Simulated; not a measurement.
Single points with PBEsol, PAW, spin-restricted, at the geometries given.

Problem. Which of them gave these results: no gap, pressure -0.5 GPa, largest force 0.00 eV/Å, largest positive Bader charge +0.18 e?
A.
Rb2TeBr6 (420 eV, 4×4×4 mesh on the cell that ran, as a rule the primitive one, fermi-dirac 0.1 eV)
```
Rb Te Br
1.0
     0.00000    5.50256    5.50256
     5.50256    0.00000    5.50256
     5.50256    5.50256    0.00000
Rb Te Br
2 1 6
Direct
  0.25000 0.25000 0.25000
  0.75000 0.75000 0.75000
  0.00000 0.00000 0.00000
  0.76000 0.24000 0.24000
  0.24000 0.76000 0.24000
  0.24000 0.76000 0.76000
  0.76000 0.24000 0.76000
  0.24000 0.24000 0.76000
  0.76000 0.76000 0.24000
```
B.
ThMg2 (420 eV, 7×7×7 mesh on the cell that ran, as a rule the primitive one, fermi-dirac 0.1 eV)
```cif
data_structure
_symmetry_space_group_name_H-M 'Fd-3m:1'
_symmetry_Int_Tables_number 227
_cell_length_a 8.4954
_cell_length_b 8.4954
_cell_length_c 8.4954
_cell_angle_alpha 90.000
_cell_angle_beta 90.000
_cell_angle_gamma 90.000
_cell_volume 613.13
loop_
_atom_site_label
_atom_site_type_symbol
_atom_site_symmetry_multiplicity
_atom_site_Wyckoff_symbol
_atom_site_fract_x
_atom_site_fract_y
_atom_site_fract_z
_atom_site_occupancy
Th1 Th 8 b 0.00000 0.00000 0.50000 1
Mg1 Mg 16 c 0.12500 0.12500 0.12500 1
```
C.
LaCuSO (420 eV, 7×7×3 mesh on the cell that ran, as a rule the primitive one, fermi-dirac 0.0123 eV)
Space group P4/nmm:1 (No. 129). a = 3.998 Å, b = 3.998 Å, c = 8.520 Å, α = 90.00°, β = 90.00°, γ = 90.00°
```json
{"atom": "O", "site": "2a", "symmetry": "-4m2", "x": "0.5000", "y": "0.5000", "z": "0.0000"}
{"atom": "S", "site": "2c", "symmetry": "4mm", "x": "0.5000", "y": "0.0000", "z": "0.6610"}
{"atom": "La", "site": "2c", "symmetry": "4mm", "x": "0.5000", "y": "0.0000", "z": "0.1478"}
{"atom": "Cu", "site": "2b", "symmetry": "-4m2", "x": "0.5000", "y": "0.5000", "z": "0.5000"}
```

Solution. B. The others gave LaCuSO: gap 1.61 eV, -4.5 GPa; Rb2TeBr6: gap 2.19 eV, 0.8 GPa.

Origins: LaCuSO, a database entry at a rescaled volume; Rb2TeBr6, a known structure type with other elements, at an estimated volume; ThMg2, a database entry at a rescaled volume. Caveats for one or more cells: no spin-orbit coupling, which can shift this gap by tenths of an eV.

Cost: 3 timed runs behind this (inputs of 6 to 9 atoms) needed 42 s to 2.2 min of wall time each, on one thread (processor not recorded). The program was a development build.
